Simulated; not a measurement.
## Which way does HBr + KCl ⇌ HCl + KBr run?

Plane-wave DFT with scalar-relativistic PAW potentials, cutoff 420 eV, Γ-centred meshes chosen by cell and gap, Gaussian smearing with energies taken to zero width. Every cell was relaxed (cell and atoms) in a run of its own, within the symmetry of its start. Functional: PBE.

Total energies hold large constants for each element; a whole number of eV per atom of each element is taken off below, which cancels in a balanced reaction.

| compound | lowest structure computed | structures tried | V (Å³/atom) | gap on mesh (eV) | E (eV per formula unit, common shift removed) |
| --- | --- | --- | --- | --- | --- |
| HBr | Cmc2_1 | 8 | 29.53 | 4.97 | -0.5646 |
| KCl | Fm-3m | 5 | 32.43 | 5.05 | -4.2261 |
| HCl | Cmc2_1 | 6 | 25.08 | 5.96 | -1.3910 |
| KBr | Fm-3m | 2 | 37.59 | 4.32 | -3.5040 |

Question: Work out the reaction energy at 0 K.

Answer: ΔE = E(HCl) + E(KBr) − E(HBr) − E(KCl) = -0.104 eV, or -10 kJ per mole of reaction (-26 meV/atom). The right side is lower: H takes Cl and K takes Br. Pauling's electronegativities (K 0.82, H 2.2; Br 2.96, Cl 3.16) would pair K with Cl, the most ionic bond; the result goes the other way, so matching of sizes, lattice energies or covalent bonding outweigh it. All four are computed as solids; where they are solids at ordinary conditions entropy changes little, while the two hydrogen compounds are gases or liquids there; with one on each side their heats of sublimation and entropies cancel only in part. A lower structure that wasn't tried would shift the value, and mixed crystals may lie lower than either side.

Each cell of HBr, HCl holds molecules, and where no dispersion correction was added their binding is poorly described.

Run times: 4 timed runs behind this (PBE cell relaxation; inputs of 2 to 4 atoms) took 1.5 to 82 s of wall time each, on 1 to 8 threads of various Arm Neoverse and Intel Xeon processors. Launch command of the longest: `dft run input.yaml --threads 1 --pin off --max-ram 2560MiB --backend cpu --events-out ev --progress --plain --runs-dir out`. The hosts were shared, and the program was a development build.
